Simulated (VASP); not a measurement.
# HfO2 (Fm-3m) in VASP: further runs

One crystal, HfO2, is run at these levels: LDA, PBE; tasks: relaxation of cell and atoms.

Program: VASP 6.6.1. These are calculated values, not measurements. Logs are shortened: lines on timing, memory, paths and dates and some standing lists are left out, and cuts for length are marked.

### 1 The structure

The structure is cubic, space group Fm-3m (No. 225). Conventional cell: a = 5.115 Å, b = 5.115 Å, c = 5.115 Å, α = 90.00°, β = 90.00°, γ = 90.00°. Hf (site symmetry m-3m) is surrounded by 8 O at 2.21 Å. Around O (site symmetry -43m) lie 4 Hf at 2.21 Å.

Measurements of this composition are mostly on another form, of space group No. 14.

### 2 Relaxation of cell and atoms, LDA

INCAR

```
SYSTEM = HfO2
PREC = Accurate
ENCUT = 600
EDIFF = 1E-6
ISMEAR = 0
SIGMA = 0.03
LREAL = .False.
LASPH = .True.
NELM = 80
ALGO = Normal
ISIF = 3
LWAVE = .False.
LCHARG = .False.
GGA = CA
IBRION = 2
NSW = 90
EDIFFG = -0.01
```

KPOINTS

```
regular mesh
0
Gamma
  10 10 10
  0 0 0
```

POSCAR

```
HfO2
1.0
    0.0000000000      2.5575000000      2.5575000000
    2.5575000000      0.0000000000      2.5575000000
    2.5575000000      2.5575000000      0.0000000000
Hf O
1 2
Direct
    0.0000000000      0.0000000000      0.0000000000
    0.2500000000      0.2500000000      0.2500000000
    0.7500000000      0.7500000000      0.7500000000
```

Potentials or basis: VASP PAW LDA potentials, release 64 (Hf_pv, O).

Run with:

```bash
$ cat potpaw_LDA.64/Hf_pv/POTCAR potpaw_LDA.64/O/POTCAR > POTCAR
$ mpirun -np 1 vasp_std > vasp.out
```

OUTCAR:

```text
SYSTEM = HfO2
   PREC = Accurate
   ENCUT = 600
   EDIFF = 1E-6
   ISMEAR = 0
   LREAL = .False.
   LASPH = .True.
   NELM = 80
   ISIF = 3
   GGA = CA
   IBRION = 2
   NSW = 90
   EDIFFG = -0.01

 ion  position               nearest neighbor table
   1  0.000  0.000  0.000-   3 2.21   3 2.21   3 2.21   2 2.21   3 2.21   2 2.21   2 2.21   2 2.21

   2  0.250  0.250  0.250-   1 2.21   1 2.21   1 2.21   1 2.21
   3  0.750  0.750  0.750-   1 2.21   1 2.21   1 2.21   1 2.21

  LATTYP: Found a face centered cubic cell.
 ALAT       =     5.1150000000

  Lattice vectors:

 A1 = (   0.0000000000,   2.5575000000,   2.5575000000)
 A2 = (   2.5575000000,   0.0000000000,   2.5575000000)
 A3 = (   2.5575000000,   2.5575000000,   0.0000000000)

Analysis of symmetry for initial positions (statically):
=====================================================================
 Subroutine PRICEL returns:
 Original cell was already a primitive cell.

 Routine SETGRP: Setting up the symmetry group for a
 face centered cubic supercell.

 Subroutine GETGRP returns: Found 48 space group operations
 (whereof 48 operations were pure point group operations)
 out of a pool of 48 trial point group operations.

The static configuration has the point symmetry O_h .

Analysis of symmetry for dynamics (positions and initial velocities):
=====================================================================
 Subroutine PRICEL returns:
 Original cell was already a primitive cell.

 Routine SETGRP: Setting up the symmetry group for a
 face centered cubic supercell.

 Subroutine GETGRP returns: Found 48 space group operations
 (whereof 48 operations were pure point group operations)
 out of a pool of 48 trial point group operations.

The dynamic configuration has the point symmetry O_h .

 Subroutine INISYM returns: Found 48 space group operations
 (whereof 48 operations are pure point group operations),
 and found     1 'primitive' translations

----------------------------------------------------------------------------------------

                                     Primitive cell

  volume of cell :      33.4562

  direct lattice vectors                    reciprocal lattice vectors
     0.000000000  2.557500000  2.557500000    -0.195503421  0.195503421  0.195503421
     2.557500000  0.000000000  2.557500000     0.195503421 -0.195503421  0.195503421
     2.557500000  2.557500000  0.000000000     0.195503421  0.195503421 -0.195503421

  length of vectors
     3.616851186  3.616851186  3.616851186     0.338621859  0.338621859  0.338621859

[... 107 lines left out ...]
   GGA     = CA    functional components
   LHFCALC =     F    Hartree Fock is set to
   AEXX    =    0.0000 exact exchange contribution
   IVDW    =     0    specifies the selected vdW correction
   LEPSILON=     F    determine dielectric tensor
   LRPA    =     F    only Hartree local field effects (RPA)
 conjugate gradient relaxation of ions
 non-spin polarized calculation
 Gauss-broadening in eV      SIGMA  =   0.03
  energy-cutoff  :      600.00
  volume of cell :       33.46
 maximum number of plane-waves:      1139
 NGX is ok and might be reduce to    30
   NGX = 15   NGY = 15   NGZ = 15

--------------------------------------- Ionic step        1  -------------------------------------------

 number of electron      21.9999993 magnetization

 Free energy of the ion-electron system (eV)
  ---------------------------------------------------
  ext. energy  EPLUGINS =         0.00000000
  ---------------------------------------------------
  free energy    TOTEN  =       -32.91620190 eV

  energy without entropy =      -32.91620190  energy(sigma->0) =      -32.91620190

------------------------ aborting loop because EDIFF is reached ----------------------------------------

  FORCE on cell =-STRESS in cart. coord.  units (eV):
  Direction    XX          YY          ZZ          XY          YZ          ZX
  --------------------------------------------------------------------------------------
  -------------------------------------------------------------------------------------
  Total       -4.0870707     -4.0870707     -4.0870707     -0.0000000      0.0000000     -0.0000000
  in kB     -195.7247791   -195.7247791   -195.7247791     -0.0000000      0.0000000     -0.0000000
  external PRESSURE =    -195.7247791 kB  Pullay stress =       0.0000000 kB
[... 209 lines left out ...]
--------------------------------------- Ionic step        7  -------------------------------------------

 number of electron      22.0000003 magnetization

 Free energy of the ion-electron system (eV)
  ---------------------------------------------------
  ext. energy  EPLUGINS =         0.00000000
  ---------------------------------------------------
  free energy    TOTEN  =       -33.08555488 eV

  energy without entropy =      -33.08555488  energy(sigma->0) =      -33.08555488

 E-fermi :   4.7535     XC(G=0): -12.5956

 val. band max:        4.5326361776   @ k =   0.5000   0.5000   0.0000
 cond. band min:       8.2702266492   @ k =   0.5000   0.5000   0.0000
 fundamental gap:      3.7375904717
 Fermi energy:         4.7534887993

 k-point     1 :       0.0000    0.0000    0.0000
  band No.  band energies     occupation
      1     -24.7227      2.00000
      2     -24.7227      2.00000
      3     -24.7227      2.00000
      4     -14.2858      2.00000
      5     -10.8434      2.00000
      6      -1.2158      2.00000
      7      -1.2158      2.00000
      8      -1.2158      2.00000
      9       3.8929      2.00000
     10       3.8929      2.00000
     11       3.8929      2.00000
     12       8.3388      0.00000
     13       8.3388      0.00000
     14      10.6572      0.00000
[... 401 lines left out ...]
      2     -24.8711      2.00000
      3     -24.8488      2.00000
      4     -12.3263      2.00000
      5     -12.0717      2.00000
      6      -1.2793      2.00000
      7       0.2029      2.00000
      8       0.2031      2.00000
      9       3.0034      2.00000
     10       3.3723      2.00000
     11       3.3872      2.00000
     12       8.8205      0.00000
     13       9.6669      0.00000
     14      12.7023      0.00000
     15      13.0946      0.00000

 [... further k-points ...]

------------------------ aborting loop because EDIFF is reached ----------------------------------------

  FORCE on cell =-STRESS in cart. coord.  units (eV):
  Direction    XX          YY          ZZ          XY          YZ          ZX
  --------------------------------------------------------------------------------------
  -------------------------------------------------------------------------------------
  Total       -0.0013579     -0.0013579     -0.0013579      0.0000000      0.0000000     -0.0000000
  in kB       -0.0704669     -0.0704669     -0.0704669      0.0000000      0.0000000     -0.0000000
  external PRESSURE =      -0.0704669 kB  Pullay stress =       0.0000000 kB
[... 18 lines left out ...]
  FREE ENERGIE OF THE ION-ELECTRON SYSTEM (eV)
  ---------------------------------------------------
  free  energy   TOTEN  =       -33.0855548797 eV

  energy  without entropy=      -33.0855548797  energy(sigma->0) =      -33.08555488

 reached required accuracy - stopping structural energy minimisation
```

CONTCAR:

```text
HfO2
   1.00000000000000
     0.0000000000000000    2.4899445238625018    2.4899445238625018
     2.4899445238625018    0.0000000000000000    2.4899445238625018
     2.4899445238625018    2.4899445238625018    0.0000000000000000
  Hf              O
     1     2
Direct
     0.0000000000000000    0.0000000000000000    0.0000000000000000
     0.2500000000000000    0.2500000000000000    0.2500000000000000
     0.7500000000000000    0.7500000000000000    0.7500000000000000

  0.00000000E+00  0.00000000E+00  0.00000000E+00
  0.00000000E+00  0.00000000E+00  0.00000000E+00
  0.00000000E+00  0.00000000E+00  0.00000000E+00
```

Wall time 1.9 min (1 thread of AMD EPYC 7R13 (Zen 3), shared host); peak memory 0.14 GiB.

What came out:

```yaml
Free_energy: -33.0856 eV
Relaxed_volume: 10.29 Å³/atom
Relaxed_cell: a = 3.521 Å, b = 3.521 Å, c = 3.521 Å, α = 60.00°, β = 60.00°, γ = 60.00°
Space_group_after_relaxing_to_0.05_Å: Fm-3m (No. 225)
Energy_gained_by_relaxing: 56.5 meV/atom
Ionic_steps: 7
Pressure_after_relaxing: 0.0 GPa
Band_gap_on_the_k_mesh: 3.74 eV, direct
```

The path:
| step | energy change (eV) | largest force (eV/Å) | pressure (GPa) | volume (Å³) |
| --- | --- | --- | --- | --- |
| 1 | 0.0000 | 0.0000 | -19.57 | 33.46 |
| 2 | 0.3006 | 0.0000 | 46.76 | 27.28 |
| 3 | -0.1691 | 0.0000 | -0.71 | 30.96 |
| 4 | -0.1693 | 0.0000 | -0.22 | 30.90 |
| 5 | -0.1693 | 0.0000 | 0.26 | 30.85 |
| 6 | -0.1693 | 0.0000 | -0.33 | 30.91 |
| 7 | -0.1694 | 0.0000 | -0.01 | 30.87 |

Final structure:
```cif
data_structure
_symmetry_space_group_name_H-M 'P 1'
_symmetry_Int_Tables_number 1
_cell_length_a 3.5213
_cell_length_b 3.5213
_cell_length_c 3.5213
_cell_angle_alpha 60.000
_cell_angle_beta 60.000
_cell_angle_gamma 60.000
_cell_volume 30.87
loop_
_atom_site_label
_atom_site_type_symbol
_atom_site_fract_x
_atom_site_fract_y
_atom_site_fract_z
_atom_site_occupancy
Hf1 Hf 0.00000 0.00000 0.00000 1
O1 O 0.25000 0.25000 0.25000 1
O2 O 0.75000 0.75000 0.75000 1
```

Levels at points of the mesh, in eV from the valence-band top:
```csv
k point,band 8,band 9,band 10,band 11,band 12,band 13,band 14,band 15
"(0.00, 0.00, 0.00)",-5.75,-0.64,-0.64,-0.64,3.81,3.81,6.12,11.06
"(0.50, 0.00, 0.00)",-3.14,-2.88,-1.90,-1.90,4.62,4.62,7.46,8.97
"(0.50, 0.50, 0.00)",-3.60,-1.65,-1.65,0.00,3.74,5.61,7.10,8.57
```

Caveat: spin-orbit coupling is left out, which moves the levels of the heavy elements. Zero-point motion and thermal expansion aren't in these numbers.

### 3 Relaxation of cell and atoms, LDA

This run uses another cell than the first one, of 10.29 Å³/atom, 0.923 times its volume.

INCAR: that of step 2 with these lines changed.

```diff
@@ -3,3 +3,3 @@
 ENCUT = 600
-EDIFF = 1E-6
+EDIFF = 1E-7
 ISMEAR = 0
@@ -16,2 +16,2 @@
 NSW = 90
-EDIFFG = -0.01
+EDIFFG = -0.005
```

KPOINTS is that of step 2.

POSCAR

```
HfO2                                    
1.0
    0.0000000000      2.4899445239      2.4899445239
    2.4899445239      0.0000000000      2.4899445239
    2.4899445239      2.4899445239      0.0000000000
  Hf              O             
     1     2
Direct
     0.0000000000000000    0.0000000000000000    0.0000000000000000
     0.2500000000000000    0.2500000000000000    0.2500000000000000
     0.7500000000000000    0.7500000000000000    0.7500000000000000
```

Potentials or basis: VASP PAW LDA potentials, release 64 (Hf_pv, O).

Run with:

```bash
$ cat potpaw_LDA.64/Hf_pv/POTCAR potpaw_LDA.64/O/POTCAR > POTCAR
$ mpirun -np 1 vasp_std > vasp.out
```

OUTCAR:

```text
SYSTEM = HfO2
   PREC = Accurate
   ENCUT = 600
   EDIFF = 1E-7
   ISMEAR = 0
   LREAL = .False.
   LASPH = .True.
   NELM = 80
   ISIF = 3
   GGA = CA
   IBRION = 2
   NSW = 90
   EDIFFG = -0.005

 ion  position               nearest neighbor table
   1  0.000  0.000  0.000-   3 2.16   3 2.16   3 2.16   2 2.16   3 2.16   2 2.16   2 2.16   2 2.16

   2  0.250  0.250  0.250-   1 2.16   1 2.16   1 2.16   1 2.16
   3  0.750  0.750  0.750-   1 2.16   1 2.16   1 2.16   1 2.16

  LATTYP: Found a face centered cubic cell.
 ALAT       =     4.9798890478

  Lattice vectors:

 A1 = (   0.0000000000,   2.4899445239,   2.4899445239)
 A2 = (   2.4899445239,   0.0000000000,   2.4899445239)
 A3 = (   2.4899445239,   2.4899445239,   0.0000000000)

Analysis of symmetry for initial positions (statically):
=====================================================================
 Subroutine PRICEL returns:
 Original cell was already a primitive cell.

 Routine SETGRP: Setting up the symmetry group for a
 face centered cubic supercell.

 Subroutine GETGRP returns: Found 48 space group operations
 (whereof 48 operations were pure point group operations)
 out of a pool of 48 trial point group operations.

The static configuration has the point symmetry O_h .

Analysis of symmetry for dynamics (positions and initial velocities):
=====================================================================
 Subroutine PRICEL returns:
[... 239 lines left out ...]
  ext. energy  EPLUGINS =         0.00000000
  ---------------------------------------------------
  free energy    TOTEN  =       -33.07711386 eV

  energy without entropy =      -33.07711386  energy(sigma->0) =      -33.07711386

 E-fermi :   4.7485     XC(G=0): -12.5942

 val. band max:        4.5309115600   @ k =   0.5000   0.5000   0.0000
 cond. band min:       8.2671767805   @ k =   0.5000   0.5000   0.0000
 fundamental gap:      3.7362652205
 Fermi energy:         4.7485061358

 k-point     1 :       0.0000    0.0000    0.0000
  band No.  band energies     occupation
      1     -24.7261      2.00000
      2     -24.7261      2.00000
      3     -24.7261      2.00000
      4     -14.2863      2.00000
      5     -10.8452      2.00000
      6      -1.2152      2.00000
      7      -1.2152      2.00000
      8      -1.2152      2.00000
      9       3.8925      2.00000
     10       3.8925      2.00000
     11       3.8925      2.00000
     12       8.3358      0.00000
     13       8.3358      0.00000
     14      10.6526      0.00000
[... 401 lines left out ...]
      2     -24.8744      2.00000
      3     -24.8522      2.00000
      4     -12.3281      2.00000
      5     -12.0731      2.00000
      6      -1.2799      2.00000
      7       0.2021      2.00000
      8       0.2024      2.00000
      9       3.0021      2.00000
     10       3.3712      2.00000
     11       3.3857      2.00000
     12       8.8172      0.00000
     13       9.6633      0.00000
     14      12.6973      0.00000
     15      13.0896      0.00000

 [... further k-points ...]

------------------------ aborting loop because EDIFF is reached ----------------------------------------

  FORCE on cell =-STRESS in cart. coord.  units (eV):
  Direction    XX          YY          ZZ          XY          YZ          ZX
  --------------------------------------------------------------------------------------
  -------------------------------------------------------------------------------------
  Total       -0.0010796     -0.0010796     -0.0010796      0.0000000     -0.0000000      0.0000000
  in kB       -0.0560058     -0.0560058     -0.0560058      0.0000000     -0.0000000      0.0000000
  external PRESSURE =      -0.0560058 kB  Pullay stress =       0.0000000 kB
[... 18 lines left out ...]
  FREE ENERGIE OF THE ION-ELECTRON SYSTEM (eV)
  ---------------------------------------------------
  free  energy   TOTEN  =       -33.0771138599 eV

  energy  without entropy=      -33.0771138599  energy(sigma->0) =      -33.07711386

 reached required accuracy - stopping structural energy minimisation
```

OSZICAR:

```text
N       E                     dE             d eps       ncg     rms          rms(c)
DAV:   1     0.105231767847E+03    0.10523E+03   -0.14265E+04  1410   0.164E+03
DAV:   2    -0.348452125545E+02   -0.14008E+03   -0.13615E+03  1824   0.339E+02
DAV:   3    -0.386357968255E+02   -0.37906E+01   -0.37877E+01  1774   0.549E+01
DAV:   4    -0.386561900565E+02   -0.20393E-01   -0.20390E-01  1858   0.436E+00
[... 19 lines left out ...]
DAV:   1    -0.330771378672E+02   -0.30189E-04   -0.60394E-04  1585   0.241E-01    0.823E-02
DAV:   2    -0.330771176284E+02    0.20239E-04   -0.93122E-05  1529   0.744E-02    0.257E-02
DAV:   3    -0.330771145586E+02    0.30697E-05   -0.47320E-06  1733   0.198E-02    0.179E-02
DAV:   4    -0.330771138717E+02    0.68694E-06   -0.23380E-06  1823   0.133E-02    0.123E-02
DAV:   5    -0.330771138599E+02    0.11819E-07   -0.10359E-07   922   0.262E-03
   3 F= -.33077114E+02 E0= -.33077114E+02  d E =-.225364E-05
```

It took 50 s on 1 thread of AMD EPYC 7R13 (Zen 3), shared host; peak memory 0.13 GiB.

Results:

```yaml
Free_energy: -33.0771 eV
Relaxed_volume: 10.29 Å³/atom
Relaxed_cell: a = 3.522 Å, b = 3.522 Å, c = 3.522 Å, α = 60.00°, β = 60.00°, γ = 60.00°
Space_group_after_relaxing_to_0.05_Å: Fm-3m (No. 225)
Energy_gained_by_relaxing: 0.0 meV/atom
Ionic_steps: 3
Pressure_after_relaxing: 0.0 GPa
Band_gap_on_the_k_mesh: 3.74 eV, direct
```

Final structure:
```
Hf O
1.0
     0.00000    2.49018    2.49018
     2.49018    0.00000    2.49018
     2.49018    2.49018    0.00000
Hf O
1 2
Direct
  0.00000 0.00000 0.00000
  0.25000 0.25000 0.25000
  0.75000 0.75000 0.75000
```

Caveat: spin-orbit coupling is left out, which moves the levels of the heavy elements.

[end of part 1 of 2]
